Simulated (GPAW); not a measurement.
The system is ZrO2.

```
Zr O
1.0
     4.86771    0.00000    0.00000
     0.00000    4.86771    0.00000
     0.00000    0.00000    3.25880
Zr O
2 4
Cartesian
  2.4339 2.4339 1.6294
  0.0000 0.0000 0.0000
  1.4876 3.3801 0.0000
  3.9214 3.9214 1.6294
  0.9463 0.9463 1.6294
  3.3801 1.4876 0.0000
```

Measurements of this composition are mostly on another form, of space group No. 14.

Program: GPAW 26.7.0. Alike in all runs: no spin polarisation; cell as given; cutoff (eV) 800; smearing fermi-dirac 0.05 eV.

**Question.** Order these runs on this cell by their band gap on the k mesh, lowest first.
A. level PBE; potentials or basis GPAW PAW data sets (gpaw-data 1.2.1), pw; k mesh 6 × 6 × 8
B. level TB-mBJ; potentials or basis GPAW PAW data sets for LDA (gpaw-data 1.2.1), pw; k mesh 4 × 4 × 6
C. level r2SCAN; potentials or basis GPAW PAW data sets (gpaw-data 1.2.1), pw; k mesh 4 × 4 × 6; band path GXMGZRAZ,XR,MA; band points 100

**Answer.** A (3.61 eV), C (4.11 eV), B (4.48 eV).

Caveats: a model potential gives levels but no total energy (some runs).

A k mesh can miss the band edges.

Wall times with 6 atoms in the input: PBE single point, 2.8 min; TB-mBJ single point, 7.8 min; r2SCAN band structure, 11 min. They ran on one thread of Arm Neoverse V2. This isn't a like-for-like benchmark. The hosts were shared with other jobs.
